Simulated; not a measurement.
# SrHN: a trial structure relaxed, part 2 of 3

Aim: relax SrHN from this start, structure listed in a database for this formula (Pnma, No. 62), and see where it ends.

DFT PBE, scalar-relativistic, plane waves, PAW. The steps go on from the part before.

## Step 3: Relaxing cell and atoms

input.yaml, as its differences from that of step 2:

```diff
@@ -21,3 +21,3 @@
 kpoints:
-  mp_grid: { grid: [4, 4, 4] }
+  mp_grid: { grid: [4, 8, 6] }
 hamiltonian:
@@ -25,4 +25,3 @@
 scf:
-  occupations: { method: gaussian, width: 0.1 }
-  lower_state_search: "off"
+  occupations: { method: gaussian, width: 0.02 }
 output:
@@ -31 +30,6 @@
   eigenvalues: true
+relax:
+  adjacent_minimum: "off"
+  f_tol: 0.01
+  max_steps: 80
+  cell: { stress_tol: 0.05 }
```

Started as:

```sh
> dft run input.yaml --threads 1 --pin off --max-ram 2560MiB --backend cpu --events-out ev --progress --plain --runs-dir out
```

Output:

```text
Warning: RAYON_NUM_THREADS=1 ignored (pool sized by the plan → 1); use --threads N
Engine: dft, aarch64-unknown-linux-gnu
Pseudopotentials: kind: paw
Pseudopotential: Sr, paw, valence charge 10, recommended cutoff 420 eV (normal), Sr.paw
Pseudopotential: H, paw, valence charge 1, recommended cutoff 420 eV (normal), H.paw
Pseudopotential: N, paw, valence charge 5, recommended cutoff 420 eV (normal), N.paw
Functional definition: PBE
  parameter kappa = 0.804
  parameter beta = 0.06672455060314922
  exchange = pbe_x(kappa = kappa, mu = beta*pi^2/3)
  correlation = pbe_c(beta = beta)
Crystal: 12 atoms, lattice volume = 166.936 Å³
Basis set: ecut = 420 eV, 3275 PW (Γ), exchange–correlation on 108×54×80 points (8 copies of the dense FFT grid, shifted against one another)
Bands: 44, of which v1, the nominal top of the filled ones, is band 32 counted from 1 (31 counted from 0)
Symmetry: 8 space group operations
Space group: Pnma (ITA 62), of the structure as read, at distance tolerance 5.5e-5 Å
k-points: 60 of 192
Non-local potential: Sr, projectors of the file, l = 0: 3, l = 1: 2, l = 2: 2
Non-local potential: H, projectors of the file, l = 0: 2, l = 1: 1
Non-local potential: N, projectors of the file, l = 0: 2, l = 1: 2, l = 2: 1
PAW form: soft (Blöchl's): semilocal exchange-correlation on the pseudo side does not see the compensation charge
PAW one-centre angular grid: Sr, 110 points (default); XC on 64 Gauss nodes
PAW one-centre angular grid: H, 110 points (default); XC on 64 Gauss nodes
PAW one-centre angular grid: N, 110 points (default); XC on 64 Gauss nodes
Initial density: superposition of atomic densities (neutral atoms: chi_scale 0, normalization atom), corrected by the library's trained network
Initial wavefunctions: pseudopotential atomic-orbital guess
Functional: x = pbe(κ = 0.804, μ = 0.2195149727645171), c = pbe(β = 0.06672455060314922)
SCF iter   1: F=—  HF=-15784.394328 eV  |F-HF|=—  |Δ(HF+E_count)|=         —  Δρ=3.30e-3  dr2=1.41e-2  ethr=1.77e-3  ⟨swp⟩=11.2  Hψ=16561  notcnv=0  defer=27
preconditioner: auto → Resta (q_TF=auto, 2.325 Å⁻¹)  ε∞=3.2  [insulator: Δε(μ)=1.981 eV  Ē_g=14.545 eV  σ=0.020 eV  W_gap=1.00  n_scr=38 (ndim 8)  ℏωp=21.5 eV  f_vac=0.000  D(μ)=0.00/eV (n_scr^D=0)  ε∞_Penn≈3.2]
SCF iter   2: F=—  HF=-15784.389987 eV  |F-HF|=—  |Δ(HF+E_count)|=   4.34e-3  Δρ=1.62e-3  dr2=3.40e-3  ethr=2.20e-5  ⟨swp⟩=2.7  Hψ=5058  notcnv=0  defer=312
SCF iter   3: F=—  HF=-15784.390474 eV  |F-HF|=—  |Δ(HF+E_count)|=   4.87e-4  Δρ=2.55e-4  dr2=8.61e-5  ethr=5.31e-6  ⟨swp⟩=3.0  Hψ=4622  notcnv=0  defer=312
SCF iter   4: F=—  HF=-15784.390534 eV  |F-HF|=—  |Δ(HF+E_count)|=   6.04e-5  Δρ=8.68e-5  dr2=1.56e-5  ethr=1.34e-7  ⟨swp⟩=2.8  Hψ=4170  notcnv=0  defer=312
SCF iter   5: F=—  HF=-15784.390540 eV  |F-HF|=—  |Δ(HF+E_count)|=   5.60e-6  Δρ=2.48e-5  dr2=9.44e-7  ethr=2.43e-8  ⟨swp⟩=2.0  Hψ=3219  notcnv=0  defer=312
SCF iter   6: F=-15784.390541 eV  HF=-15784.390541 eV  |F-HF|=6.74e-9  |Δ(HF+E_count)|=   7.90e-7  Δρ=6.54e-6  dr2=7.53e-8  ethr=1.56e-10  ⟨swp⟩=14.0  Hψ=15815  notcnv=0
SCF 1 converged in 6 iterations: F = -15784.390541 eV  dr2 = 7.53e-8
relax step   1: F+E_penalty+E_count = -15784.39054065 eV  Δ(F+E_penalty+E_count) = +0.000e0 eV  max|allowed force component| = 1.602e-1 eV/Å  Δτ_max = 0.0000 Å  P = +1.245 GPa  Ω = 166.936 Å³  (6 SCF iters, dr2 threshold 1.00e-7 eV, accepted)
Crystal: 12 atoms, lattice volume = 175.655 Å³
Basis set: ecut = 420 eV, 3447 PW (Γ), exchange–correlation on 108×54×80 points (8 copies of the dense FFT grid, shifted against one another)
Initial density: handed on by an earlier stage of this run
Initial wavefunctions: those handed on with the density
iter 1 solved again at ethr=1.01e-4 eV; its pass at ethr=3.10e-3 eV (dr2=6.46e-2 eV) is discarded
SCF iter   1: F=—  HF=-15784.335444 eV  |F-HF|=—  |Δ(HF+E_count)|=         —  Δρ=6.35e-3  dr2=6.46e-2  ethr=1.01e-4  ⟨swp⟩=3.2  Hψ=16375  notcnv=0
preconditioner: auto → Resta (q_TF=auto, 2.306 Å⁻¹)  ε∞=3.1  [insulator: Δε(μ)=1.994 eV  Ē_g=14.396 eV  σ=0.020 eV  W_gap=1.00  n_scr=38 (ndim 8)  ℏωp=21.0 eV  f_vac=0.000  D(μ)=0.00/eV (n_scr^D=0)  ε∞_Penn≈3.1]
SCF iter   2: F=—  HF=-15784.324240 eV  |F-HF|=—  |Δ(HF+E_count)|=   1.12e-2  Δρ=3.35e-3  dr2=1.59e-2  ethr=1.01e-4  ⟨swp⟩=3.9  Hψ=5311  notcnv=0  defer=1
SCF iter   3: F=—  HF=-15784.322837 eV  |F-HF|=—  |Δ(HF+E_count)|=   1.40e-3  Δρ=4.85e-4  dr2=4.27e-4  ethr=2.48e-5  ⟨swp⟩=4.0  Hψ=5689  notcnv=0  defer=2
SCF iter   4: F=—  HF=-15784.322968 eV  |F-HF|=—  |Δ(HF+E_count)|=   1.30e-4  Δρ=9.64e-5  dr2=1.66e-5  ethr=6.67e-7  ⟨swp⟩=2.9  Hψ=4689  notcnv=0  defer=2
iter 5 did not close the SCF: its close was put off for the readings that it lacked (scf_convergence_deferred on its scf_iter line)
SCF iter   5: F=-15784.322986 eV  HF=-15784.322985 eV  |F-HF|=3.07e-7  |Δ(HF+E_count)|=   1.77e-5  Δρ=2.24e-5  dr2=6.44e-7  ethr=2.59e-8  ⟨swp⟩=2.3  Hψ=4103  notcnv=0  defer=2
SCF iter   6: F=-15784.322986 eV  HF=-15784.322986 eV  |F-HF|=2.09e-8  |Δ(HF+E_count)|=   5.68e-7  Δρ=7.69e-6  dr2=1.12e-7  ethr=1.01e-9  ⟨swp⟩=5.6  Hψ=13740  notcnv=0
SCF 2 converged in 6 iterations: F = -15784.322986 eV  dr2 = 1.12e-7
relax step   2: F+E_penalty+E_count = -15784.32298579 eV  Δ(F+E_penalty+E_count) = +6.755e-2 eV  max|allowed force component| = 2.894e-1 eV/Å  Δτ_max = 0.0952 Å  P = -1.742 GPa  Ω = 175.655 Å³  energy of the carried Pulay correction = -1.543e-2 eV  (6 SCF iters, dr2 threshold 1.20e-6 eV, rejected (line search))
Crystal: 12 atoms, lattice volume = 170.978 Å³
Basis set: ecut = 420 eV, 3359 PW (Γ), exchange–correlation on 108×54×80 points (8 copies of the dense FFT grid, shifted against one another)
iter 1 solved again at ethr=5.11e-5 eV; its pass at ethr=3.10e-3 eV (dr2=3.27e-2 eV) is discarded
SCF iter   1: F=—  HF=-15784.406325 eV  |F-HF|=—  |Δ(HF+E_count)|=         —  Δρ=5.63e-3  dr2=3.48e-2  ethr=5.11e-5  ⟨swp⟩=3.6  Hψ=16270  notcnv=0
preconditioner: auto → Resta (q_TF=auto, 2.316 Å⁻¹)  ε∞=3.2  [insulator: Δε(μ)=2.020 eV  Ē_g=14.470 eV  σ=0.020 eV  W_gap=1.00  n_scr=38 (ndim 8)  ℏωp=21.3 eV  f_vac=0.000  D(μ)=0.00/eV (n_scr^D=0)  ε∞_Penn≈3.2]
SCF iter   2: F=—  HF=-15784.400236 eV  |F-HF|=—  |Δ(HF+E_count)|=   6.09e-3  Δρ=2.97e-3  dr2=9.20e-3  ethr=5.11e-5  ⟨swp⟩=2.3  Hψ=3565  notcnv=0
SCF iter   3: F=—  HF=-15784.399239 eV  |F-HF|=—  |Δ(HF+E_count)|=   9.97e-4  Δρ=4.39e-4  dr2=2.46e-4  ethr=1.44e-5  ⟨swp⟩=2.2  Hψ=5082  notcnv=0
SCF iter   4: F=—  HF=-15784.399307 eV  |F-HF|=—  |Δ(HF+E_count)|=   6.78e-5  Δρ=1.38e-4  dr2=3.74e-5  ethr=3.85e-7  ⟨swp⟩=2.9  Hψ=4540  notcnv=0
SCF iter   5: F=—  HF=-15784.399313 eV  |F-HF|=—  |Δ(HF+E_count)|=   6.00e-6  Δρ=3.15e-5  dr2=1.52e-6  ethr=5.85e-8  ⟨swp⟩=2.0  Hψ=3369  notcnv=0
SCF iter   6: F=—  HF=-15784.399315 eV  |F-HF|=—  |Δ(HF+E_count)|=   2.60e-6  Δρ=7.50e-6  dr2=1.01e-7  ethr=2.37e-9  ⟨swp⟩=2.0  Hψ=4320  notcnv=0
SCF iter   7: F=—  HF=-15784.399315 eV  |F-HF|=—  |Δ(HF+E_count)|=   4.76e-8  Δρ=1.54e-6  dr2=2.77e-9  ethr=1.57e-10  ⟨swp⟩=2.0  Hψ=4304  notcnv=0
SCF iter   8: F=—  HF=-15784.399315 eV  |F-HF|=—  |Δ(HF+E_count)|=   4.56e-9  Δρ=3.17e-7  dr2=1.48e-10  ethr=4.33e-12  ⟨swp⟩=2.1  Hψ=4376  notcnv=0
SCF iter   9: F=-15784.399315 eV  HF=-15784.399315 eV  |F-HF|=3.64e-12  |Δ(HF+E_count)|=  1.15e-10  Δρ=4.83e-8  dr2=2.90e-12  ethr=1.00e-12  ⟨swp⟩=6.1  Hψ=10305  notcnv=0
SCF 3 converged in 9 iterations: F = -15784.399315 eV  dr2 = 2.90e-12
relax step   3: F+E_penalty+E_count = -15784.39931536 eV  Δ(F+E_penalty+E_count) = -8.775e-3 eV  max|allowed force component| = 9.207e-2 eV/Å  Δτ_max = 0.0245 Å  P = -0.259 GPa  Ω = 170.978 Å³  energy of the carried Pulay correction = -7.253e-3 eV  (9 SCF iters, accepted)
[... from here on, the SCF cycles and remarks between the steps are left out ...]
relax step   4: F+E_penalty+E_count = -15784.40202689 eV  Δ(F+E_penalty+E_count) = -2.712e-3 eV  max|allowed force component| = 5.764e-2 eV/Å  Δτ_max = 0.0110 Å  P = -0.196 GPa  Ω = 170.680 Å³  energy of the carried Pulay correction = -6.725e-3 eV  (6 SCF iters, dr2 threshold 6.09e-7 eV, accepted)
relax step   5: F+E_penalty+E_count = -15784.40653194 eV  Δ(F+E_penalty+E_count) = -4.505e-3 eV  max|allowed force component| = 6.460e-2 eV/Å  Δτ_max = 0.0227 Å  P = +0.080 GPa  Ω = 170.464 Å³  energy of the carried Pulay correction = -6.340e-3 eV  (6 SCF iters, dr2 threshold 2.08e-7 eV, accepted)
relax step   6: F+E_penalty+E_count = -15784.41044815 eV  Δ(F+E_penalty+E_count) = -3.916e-3 eV  max|allowed force component| = 9.467e-2 eV/Å  Δτ_max = 0.0292 Å  P = +0.078 GPa  Ω = 171.019 Å³  energy of the carried Pulay correction = -7.326e-3 eV  (6 SCF iters, dr2 threshold 2.61e-7 eV, accepted)
relax step   7: F+E_penalty+E_count = -15784.41223627 eV  Δ(F+E_penalty+E_count) = -1.788e-3 eV  max|allowed force component| = 1.649e-1 eV/Å  Δτ_max = 0.0331 Å  P = -0.006 GPa  Ω = 171.980 Å³  energy of the carried Pulay correction = -9.024e-3 eV  (6 SCF iters, dr2 threshold 5.60e-7 eV, accepted)
relax step   8: F+E_penalty+E_count = -15784.41454994 eV  Δ(F+E_penalty+E_count) = -2.314e-3 eV  max|allowed force component| = 6.529e-2 eV/Å  Δτ_max = 0.0251 Å  P = +0.029 GPa  Ω = 172.987 Å³  energy of the carried Pulay correction = -1.079e-2 eV  (6 SCF iters, dr2 threshold 1.20e-6 eV, accepted)
relax step   9: F+E_penalty+E_count = -15784.41363956 eV  Δ(F+E_penalty+E_count) = +9.104e-4 eV  max|allowed force component| = 1.302e-1 eV/Å  Δτ_max = 0.0454 Å  P = -0.297 GPa  Ω = 174.398 Å³  energy of the carried Pulay correction = -1.326e-2 eV  (6 SCF iters, dr2 threshold 2.66e-7 eV, accepted)
relax step  10: F+E_penalty+E_count = -15784.41495788 eV  Δ(F+E_penalty+E_count) = -1.318e-3 eV  max|allowed force component| = 5.565e-2 eV/Å  Δτ_max = 0.0537 Å  P = -0.068 GPa  Ω = 174.932 Å³  energy of the carried Pulay correction = -1.418e-2 eV  (6 SCF iters, dr2 threshold 1.06e-6 eV, accepted)
relax step  11: F+E_penalty+E_count = -15784.41703482 eV  Δ(F+E_penalty+E_count) = -2.077e-3 eV  max|allowed force component| = 1.184e-2 eV/Å  Δτ_max = 0.0094 Å  P = +0.011 GPa  Ω = 174.919 Å³  energy of the carried Pulay correction = -1.416e-2 eV  (6 SCF iters, dr2 threshold 1.94e-7 eV, accepted)
relax step  12: F+E_penalty+E_count = -15784.41689946 eV  Δ(F+E_penalty+E_count) = +1.354e-4 eV  max|allowed force component| = 1.652e-2 eV/Å  Δτ_max = 0.0078 Å  P = -0.028 GPa  Ω = 175.195 Å³  energy of the carried Pulay correction = -1.464e-2 eV  (6 SCF iters, dr2 threshold 2.27e-8 eV, accepted)
relax step  13: F+E_penalty+E_count = -15784.41713555 eV  Δ(F+E_penalty+E_count) = -2.361e-4 eV  max|allowed force component| = 7.272e-3 eV/Å  Δτ_max = 0.0035 Å  P = +0.004 GPa  Ω = 175.110 Å³  energy of the carried Pulay correction = -1.449e-2 eV  (6 SCF iters, dr2 threshold 1.71e-8 eV, accepted)
relax step  14: F+E_penalty+E_count = -15784.44206177 eV  Δ(F+E_penalty+E_count) = -2.493e-2 eV  max|allowed force component| = 3.054e-3 eV/Å  Δτ_max = 0.0000 Å  P = +0.172 GPa  Ω = 175.110 Å³  stress off target by 3.79e-1 GPa  SCF on the basis re-selected at this cell (its energy is not comparable with the rows above)  (6 SCF iters)
relax step  15: F+E_penalty+E_count = -15784.44107270 eV  Δ(F+E_penalty+E_count) = +9.891e-4 eV  max|allowed force component| = 1.710e-1 eV/Å  Δτ_max = 0.0342 Å  P = -0.137 GPa  Ω = 176.647 Å³  energy of the carried Pulay correction = -2.222e-3 eV  (6 SCF iters, dr2 threshold 3.58e-7 eV, accepted)
relax step  16: F+E_penalty+E_count = -15784.44269844 eV  Δ(F+E_penalty+E_count) = -1.626e-3 eV  max|allowed force component| = 1.238e-2 eV/Å  Δτ_max = 0.0129 Å  P = -0.078 GPa  Ω = 176.908 Å³  energy of the carried Pulay correction = -2.749e-3 eV  (6 SCF iters, dr2 threshold 1.20e-6 eV, accepted)
relax step  17: F+E_penalty+E_count = -15784.44299830 eV  Δ(F+E_penalty+E_count) = -2.999e-4 eV  max|allowed force component| = 9.636e-3 eV/Å  Δτ_max = 0.0174 Å  P = +0.015 GPa  Ω = 177.155 Å³  energy of the carried Pulay correction = -3.040e-3 eV  (6 SCF iters, dr2 threshold 3.80e-8 eV, accepted)
relax step  18: F+E_penalty+E_count = -15784.44254419 eV  Δ(F+E_penalty+E_count) = +4.541e-4 eV  max|allowed force component| = 1.256e-2 eV/Å  Δτ_max = 0.0144 Å  P = -0.032 GPa  Ω = 177.559 Å³  energy of the carried Pulay correction = -3.693e-3 eV  (8 SCF iters, accepted)
relax step  19: F+E_penalty+E_count = -15784.44267610 eV  Δ(F+E_penalty+E_count) = -1.319e-4 eV  max|allowed force component| = 4.108e-3 eV/Å  Δτ_max = 0.0039 Å  P = -0.015 GPa  Ω = 177.514 Å³  energy of the carried Pulay correction = -3.621e-3 eV  (6 SCF iters, dr2 threshold 1.84e-8 eV, accepted)
Basis set: ecut = 420 eV, 3453 PW (Γ), exchange–correlation on 108×54×90 points (8 copies of the dense FFT grid, shifted against one another)
iter 1 solved again at ethr=6.81e-7 eV; its pass at ethr=3.10e-3 eV (dr2=4.36e-4 eV) is discarded
SCF iter   1: F=—  HF=-15784.446819 eV  |F-HF|=—  |Δ(HF+E_count)|=         —  Δρ=1.29e-4  dr2=2.32e-6  ethr=6.81e-7  ⟨swp⟩=4.3  Hψ=23586  notcnv=0
SCF iter   2: F=—  HF=-15784.447007 eV  |F-HF|=—  |Δ(HF+E_count)|=   1.88e-4  Δρ=6.59e-5  dr2=5.21e-7  ethr=3.63e-9  ⟨swp⟩=2.4  Hψ=4572  notcnv=0
SCF iter   3: F=—  HF=-15784.447058 eV  |F-HF|=—  |Δ(HF+E_count)|=   5.13e-5  Δρ=6.75e-6  dr2=8.26e-9  ethr=8.15e-10  ⟨swp⟩=2.0  Hψ=4134  notcnv=0
SCF iter   4: F=—  HF=-15784.447058 eV  |F-HF|=—  |Δ(HF+E_count)|=   3.65e-7  Δρ=6.37e-7  dr2=2.74e-10  ethr=1.29e-11  ⟨swp⟩=2.0  Hψ=4329  notcnv=0
iter 5 did not close the SCF: its close was put off for the readings that it lacked (scf_convergence_deferred on its scf_iter line)
SCF iter   5: F=-15784.447058 eV  HF=-15784.447058 eV  |F-HF|=1.64e-11  |Δ(HF+E_count)|=   2.46e-9  Δρ=7.87e-8  dr2=8.67e-12  ethr=1.00e-12  ⟨swp⟩=2.9  Hψ=4703  notcnv=0
SCF iter   6: F=-15784.447058 eV  HF=-15784.447058 eV  |F-HF|=7.28e-12  |Δ(HF+E_count)|=  1.09e-11  Δρ=2.65e-8  dr2=1.48e-12  ethr=1.00e-12  ⟨swp⟩=3.8  Hψ=8980  notcnv=0
SCF 20 converged in 6 iterations: F = -15784.447058 eV  dr2 = 1.48e-12
relax step  20: F+E_penalty+E_count = -15784.44705843 eV  Δ(F+E_penalty+E_count) = -4.382e-3 eV  max|allowed force component| = 6.127e-3 eV/Å  Δτ_max = 0.0000 Å  P = -0.003 GPa  Ω = 177.514 Å³  stress off target by 3.41e-2 GPa  SCF on the basis re-selected at this cell (its energy is not comparable with the rows above)  (6 SCF iters)
basis re-selected at this cell: Δ(F+E_penalty+E_count) = -4.382e-3 eV, ΔP = +0.012 GPa vs the last step (what re-selecting the basis moved, of the pressure what is left beyond the Pulay correction that the steps carried, after the strain that the cell walked since its last selection, with what the two solves' SCF thresholds leave and, on support functions, any second-order correction that the steps lacked; it is no measure of the basis error at this ecutwfc). The dense FFT grid was sized anew with the basis: this SCF ran on 54×27×45 points, the steps before it on 54×27×40, so part of this shift can come from that change (see relax.cell in the input reference). This SCF's stress stands 3.41e-2 GPa from its target on what of the cell is left free (relax.cell.stress_tol is 5.00e-2 GPa) and its largest allowed force component is 6.13e-3 eV/Å (relax.f_tol is 1.00e-2 eV/Å): within both
SCF converged after 6 iterations
Free energy (F): -15784.447058 eV
Harris-Foulkes:  -15784.447058 eV  (|F-HF|=7.28e-12)
Internal energy: -15784.447058 eV  (E = F + TS)
E sigma→0 (E₀):  -15784.447058 eV
Fermi energy:    7.508781 eV
--- Per-component energies (eV) ---
  E_band       = -367.467041
  E_kinetic    = 1560.770754
  E_local      = -3446.332276  (includes V_loc(G=0)·N_el)
  E_nonlocal   = 997.045429
  E_hartree    = 883.410098
  E_xc         = -974.218244
  E_vxc        = -1005.947367  (∫ρ·V_xc dr)
  E_paw        = -11288.296977  (= ΣΔE_a)
  E_vpaw       = -239.818894  (= ΣTr[D̂ρ^β])
  E_aug_tail   = -0.004905  (compensation charges beyond the density's cutoff)
  E_ewald      = -3516.820936
  E_smearing   = -0.000000  (= −TS)
  E_closure    = 0.000000  (closes the sum)
  Σ components = -15784.447058   (vs F -15784.447058, Δ=0.00e0)
--- Forces (eV/Å), atoms counted from 1 ---
  atom   1  Sr    -0.00072591     0.00000000    -0.00228889
  atom   2  Sr    -0.00072591    -0.00000000     0.00228889
  atom   3  Sr     0.00072591     0.00000000    -0.00228889
  atom   4  Sr     0.00072591    -0.00000000     0.00228889
  atom   5  H      0.00209184    -0.00000000     0.00612716
  atom   6  H      0.00209184     0.00000000    -0.00612716
  atom   7  H     -0.00209184    -0.00000000     0.00612716
  atom   8  H     -0.00209184     0.00000000    -0.00612716
  atom   9  N     -0.00299890    -0.00000000    -0.00209796
  atom  10  N     -0.00299890     0.00000000     0.00209796
  atom  11  N      0.00299890    -0.00000000    -0.00209796
  atom  12  N      0.00299890     0.00000000     0.00209796
  max |Σ_I F_I| component: 1.30e-18 eV/Å
--- Stress (GPa, compression-positive) ---
       -0.034062       0.000000      -0.000000
        0.000000       0.004855       0.000000
       -0.000000       0.000000       0.020417
  P = ⅓ Tr σ = -0.0029 GPa (-0.029 kbar)
--- Band table (eV; the first three rows and the last of 60) ---
  k-point 0: bands = ["-26.9119", "-26.8574", "-26.8461", "-26.8302", "-9.6376", "-9.4448", "-9.3951", "-9.3115", "-9.0685", "-8.9010", "-8.8862", "-8.7677", "-8.7444", "-8.7199", "-8.6812", "-8.6742", "-6.9158", "-6.4136", "-6.1014", "-6.0370", "2.5221", "2.5946", "2.8651", "3.2436", "4.9486", "5.0315", "5.8002", "6.0735", "6.6575", "6.7178", "6.7282", "6.7829", "8.2347", "9.3062", "10.2459", "10.6751", "10.9583", "11.3075", "11.4551", "11.6170", "11.6370", "12.6792", "12.9056", "13.1391"]
  k-point 1: bands = ["-26.9085", "-26.8615", "-26.8448", "-26.8307", "-9.6684", "-9.5055", "-9.4113", "-9.2199", "-9.0696", "-8.8993", "-8.8773", "-8.7955", "-8.7551", "-8.7163", "-8.6884", "-8.6762", "-6.8360", "-6.4129", "-6.0787", "-6.0193", "2.3379", "2.4656", "2.9127", "3.1795", "4.9245", "4.9778", "5.8043", "6.0390", "6.6563", "6.7106", "6.7257", "6.7584", "8.5692", "9.3906", "10.3099", "10.7381", "10.9050", "11.3451", "11.5563", "11.7498", "11.8009", "12.8918", "13.0331", "13.0972"]
  k-point 2: bands = ["-26.8990", "-26.8722", "-26.8413", "-26.8330", "-9.7076", "-9.6155", "-9.3708", "-9.1480", "-9.0871", "-8.9163", "-8.8527", "-8.7951", "-8.7827", "-8.7110", "-8.7067", "-8.6830", "-6.6632", "-6.4309", "-6.0273", "-5.9889", "2.1015", "2.2090", "2.8996", "3.0285", "4.8877", "4.9100", "5.8254", "5.9590", "6.6585", "6.6920", "6.7104", "6.7170", "9.3351", "9.6269", "10.4163", "10.4464", "11.1417", "11.2210", "11.9119", "12.1702", "12.3140", "12.6225", "13.0555", "13.3552"]
  k-point 59: bands = ["-26.8409", "-26.8409", "-26.8409", "-26.8409", "-9.5284", "-9.5284", "-9.5284", "-9.5284", "-8.9980", "-8.9980", "-8.9980", "-8.9980", "-8.8183", "-8.8183", "-8.8183", "-8.8183", "-6.2196", "-6.2196", "-6.2196", "-6.2196", "2.5253", "2.5253", "2.5253", "2.5253", "5.4727", "5.4727", "5.4727", "5.4727", "5.9755", "5.9755", "5.9755", "5.9755", "10.8231", "10.8231", "10.8231", "10.8231", "11.6497", "11.6497", "11.6497", "11.6497", "13.4837", "13.4837", "13.4837", "13.4837"]
--- Relaxed structure (18 steps of the walk, 17 accepted, 2 SCFs on fresh bases) ---
  F+E_penalty+E_count = -15784.44705843 eV   max|allowed force component| = 6.127e-3 eV/Å   (the final SCF, on the basis selected at the relaxed cell)
  cell:  # Å, volume = 177.5138 Å³
    - [7.527047514787289, 0.0, 0.0]
    - [0.0, 3.861656968438735, 0.0]
    - [0.0, 0.0, 6.107082864006609]
  atoms:
    - { symbol: Sr, position: [0.3509911549395721, 0.75, 0.16733999825568938] }
    - { symbol: Sr, position: [0.8509911549395722, 0.75, 0.3326600017443105] }
    - { symbol: Sr, position: [0.14900884506042777, 0.25, 0.6673399982556893] }
    - { symbol: Sr, position: [0.6490088450604277, 0.25, 0.8326600017443104] }
    - { symbol: H, position: [0.050978630637190825, 0.25, 0.11242865979735485] }
    - { symbol: H, position: [0.5509786306371908, 0.25, 0.38757134020264516] }
    - { symbol: H, position: [0.44902136936280923, 0.75, 0.6124286597973547] }
    - { symbol: H, position: [0.9490213693628091, 0.75, 0.8875713402026449] }
    - { symbol: N, position: [0.10962680694381528, 0.25, 0.2669620713411196] }
    - { symbol: N, position: [0.6096268069438152, 0.25, 0.23303792865888037] }
    - { symbol: N, position: [0.3903731930561847, 0.75, 0.7669620713411193] }
    - { symbol: N, position: [0.8903731930561847, 0.75, 0.7330379286588804] }
```

Run time: 10 min. Hardware: 1 thread of Arm Neoverse V1, shared host; peak memory 0.61 GiB.

Step by step:

| step | energy from step 1 (eV/cell) | largest force component (eV/Å) | pressure (GPa) | volume (Å³) |
| --- | --- | --- | --- | --- |
| 1 | 0.0000 | 0.1602 | 1.24 | 166.94 |
| 2 | 0.0676 | 0.2894 | -1.74 | 175.65 |
| 3 | -0.0088 | 0.0921 | -0.26 | 170.98 |
| 4 | -0.0115 | 0.0576 | -0.20 | 170.68 |
| 5 | -0.0160 | 0.0646 | 0.08 | 170.46 |
| 6 | -0.0199 | 0.0947 | 0.08 | 171.02 |
| 7 | -0.0217 | 0.1649 | -0.01 | 171.98 |
| 8 | -0.0240 | 0.0653 | 0.03 | 172.99 |
| 9 | -0.0231 | 0.1303 | -0.30 | 174.40 |
| 10 | -0.0244 | 0.0557 | -0.07 | 174.93 |
| 11 | -0.0265 | 0.0118 | 0.01 | 174.92 |
| 12 | -0.0264 | 0.0165 | -0.03 | 175.19 |
| 13 | -0.0266 | 0.0073 | 0.00 | 175.11 |
| 14 | -0.0515 | 0.0031 | 0.17 | 175.11 |
| 15 | -0.0505 | 0.1710 | -0.14 | 176.65 |
| 16 | -0.0522 | 0.0124 | -0.08 | 176.91 |
| 17 | -0.0525 | 0.0096 | 0.02 | 177.15 |
| 18 | -0.0520 | 0.0126 | -0.03 | 177.56 |
| 19 | -0.0521 | 0.0041 | -0.01 | 177.51 |
| 20 | -0.0565 | 0.0061 | 0.00 | 177.51 |

Step 1 is the start. Steps 14, 20 each repeat the geometry before them on a plane-wave basis chosen anew, so the energy can jump there without any move. Step 2 was tried and not accepted.

|  | before | after | change |
| --- | --- | --- | --- |
| a (Å) | 7.542 | 7.527 | -0.2 % |
| b (Å) | 3.953 | 3.862 | -2.3 % |
| c (Å) | 5.600 | 6.107 | +9.1 % |
| volume (Å³/atom) | 13.91 | 14.79 | +6.3 % |
| shortest distance (Å) | 1.032 | 1.042 | +1.0 % |
| space group (0.01 Å) | Pnma | Pnma | same |

Forces and stress were held to the start's 8 operations: a distortion of lower symmetry was not tested.

(Continued in part 3 of 3.)
